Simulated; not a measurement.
**SiC with arsenic replacing Si: field gradients at two levels of theory**

Cell: a supercell of SiC (space group P6_3mc) built from a COD entry, with the ions relaxed around the defect (PBE).

```cif
data_structure
_symmetry_space_group_name_H-M 'P 1'
_symmetry_Int_Tables_number 1
_cell_length_a 6.1900
_cell_length_b 6.1900
_cell_length_c 15.1700
_cell_angle_alpha 90.000
_cell_angle_beta 90.000
_cell_angle_gamma 120.000
_cell_volume 503.38
loop_
_atom_site_label
_atom_site_type_symbol
_atom_site_fract_x
_atom_site_fract_y
_atom_site_fract_z
_atom_site_occupancy
Si1 Si 0.99961 0.99866 0.12762 1
Si2 Si 0.99963 0.50114 0.12762 1
Si3 Si 0.50040 0.00031 0.12615 1
Si4 Si 0.50208 0.50115 0.12763 1
Si5 Si 0.00029 0.99996 0.62477 1
Si6 Si 0.00029 0.50055 0.62477 1
Si7 Si 0.50051 0.00036 0.62437 1
Si8 Si 0.50089 0.50055 0.62477 1
Si9 Si 0.16704 0.33360 0.29228 1
Si10 Si 0.16709 0.83365 0.29283 1
Si11 Si 0.66713 0.33372 0.29284 1
Si12 Si 0.66713 0.83363 0.29284 1
Si13 Si 0.33573 0.16515 0.79026 1
Si14 Si 0.33572 0.67083 0.79027 1
Si15 Si 0.83000 0.16513 0.79024 1
Si16 Si 0.83385 0.66705 0.79099 1
As17 As 0.16700 0.33357 0.95758 1
Si18 Si 0.17012 0.83515 0.95697 1
Si19 Si 0.66552 0.33057 0.95701 1
Si20 Si 0.66550 0.83516 0.95700 1
Si21 Si 0.33372 0.16705 0.45827 1
Si22 Si 0.33372 0.66686 0.45827 1
Si23 Si 0.83392 0.16706 0.45828 1
Si24 Si 0.83383 0.66702 0.45833 1
C25 C 0.99612 0.99176 0.00102 1
C26 C 0.99615 0.50453 0.00100 1
C27 C 0.50037 0.00030 0.00011 1
C28 C 0.50882 0.50452 0.00100 1
C29 C 0.00050 0.00039 0.49968 1
C30 C 0.00050 0.50031 0.49967 1
C31 C 0.50046 0.00033 0.49941 1
C32 C 0.50043 0.50031 0.49967 1
C33 C 0.16707 0.33362 0.16625 1
C34 C 0.16768 0.83394 0.16739 1
C35 C 0.66686 0.33312 0.16738 1
C36 C 0.66685 0.83396 0.16739 1
C37 C 0.33386 0.16698 0.66637 1
C38 C 0.33386 0.66709 0.66637 1
C39 C 0.83379 0.16700 0.66636 1
C40 C 0.83383 0.66702 0.66668 1
C41 C 0.16713 0.33369 0.82989 1
C42 C 0.16695 0.83361 0.83303 1
C43 C 0.66728 0.33394 0.83303 1
C44 C 0.66728 0.83360 0.83303 1
C45 C 0.33363 0.16714 0.33330 1
C46 C 0.33362 0.66667 0.33330 1
C47 C 0.83403 0.16712 0.33331 1
C48 C 0.83379 0.66700 0.33343 1
```

Sites (sets of like atoms) are named by element and the number of their first atom in this list.

First run. The numbers come from a DFT calculation (PBE, plane waves and PAW, scalar-relativistic, collinear spin, 420 eV cutoff, Γ-centred 4×4×2 k-points, Fermi–Dirac smearing 0.01 eV). Start moments as typed (μB): 1 on each As, none on the rest.

| site | atom | V_zz (10²¹ V/m²) | η | m (μB) |
| --- | --- | --- | --- | --- |
| Si9 | 9 | 0.89 | 0.01 | 0.00 |
| Si10 | 10 | 0.65 | 0.06 | 0.00 |
| Si11 | 11 | 0.65 | 0.05 | 0.00 |
| Si13 | 13 | 0.93 | 0.83 | 0.00 |
| Si15 | 15 | 0.94 | 0.84 | 0.00 |
| Si16 | 16 | -0.44 | 0.01 | 0.00 |
| As | 17 | -0.85 | 0.01 | 0.01 |
| Si18 | 18 | 0.73 | 0.82 | 0.00 |
| Si19 | 19 | 0.72 | 0.81 | 0.00 |
| Si21 | 21 | 0.22 | 0.16 | 0.00 |
| Si23 | 23 | 0.22 | 0.14 | 0.00 |
| Si24 | 24 | 0.23 | 0.01 | 0.00 |
| C25 | 25 | 2.34 | 0.01 | 0.00 |
| C41 | 41 | 2.42 | 0.00 | 0.00 |

Second run. The same atoms and settings, except that the functional is r2SCAN and the cutoff is 500 eV.

**Question.** What does the second run give?

**Answer.** 

```csv
site,atom,V_zz,η,change of V_zz,m (μB)
Si9,9,0.88,0.01,-0.01,0.00
Si10,10,0.64,0.06,-0.01,0.00
Si11,11,0.64,0.05,-0.01,0.00
Si13,13,0.95,0.85,+0.02,0.00
Si15,15,0.95,0.85,+0.01,0.00
Si16,16,-0.45,0.01,-0.01,0.00
As,17,-0.83,0.01,+0.02,0.01
Si18,18,0.73,0.77,0.00,0.00
Si19,19,0.72,0.76,0.00,0.00
Si21,21,0.24,0.14,+0.02,0.00
Si23,23,0.24,0.12,+0.02,0.00
Si24,24,0.26,0.01,+0.03,0.00
C25,25,2.46,0.01,+0.12,0.00
C41,41,2.53,0.00,+0.11,0.00
```

The largest change of V_zz is on C25, from 2.34 to 2.46. In per cent, |V_zz| changes by +5 on C (all sites that start above 2). The table leaves out 19 of the 33 sites, with |V_zz| up to 1.39; their tensors move by 0.02 at most along any direction. The statements above cover all sites.

The defect repeats with the cell of 48 atoms, so it feels its images: sites between two images don't show the values beside a lone defect, and zeros or small values of η there can come from the images' arrangement. C and Si carry a gradient in the pure host already, so the values there aren't the defect's effect alone. The defect cell has no gap above 0.1 eV on its mesh, so the values can hang on the smearing and the k-mesh. The run lost most of its start moments on As; a state with other moments may lie lower.
For the first run: The centre was started off its lattice site, so that it could distort.
For the second run: The program didn't check the stability of this electronic state in full, so a lower one may lie near.

Of two timed runs behind this (inputs of 48 atoms), the shorter took 8.2 min of wall time and the longer 12 min, on 4 threads of Arm Neoverse V1. Launch command: `dft run input.yaml --threads 4 --pin off --max-ram 10240MiB --backend cpu --events-out ev --progress --plain --runs-dir out`. The machines were shared, so the times are rough. The program was a development build.
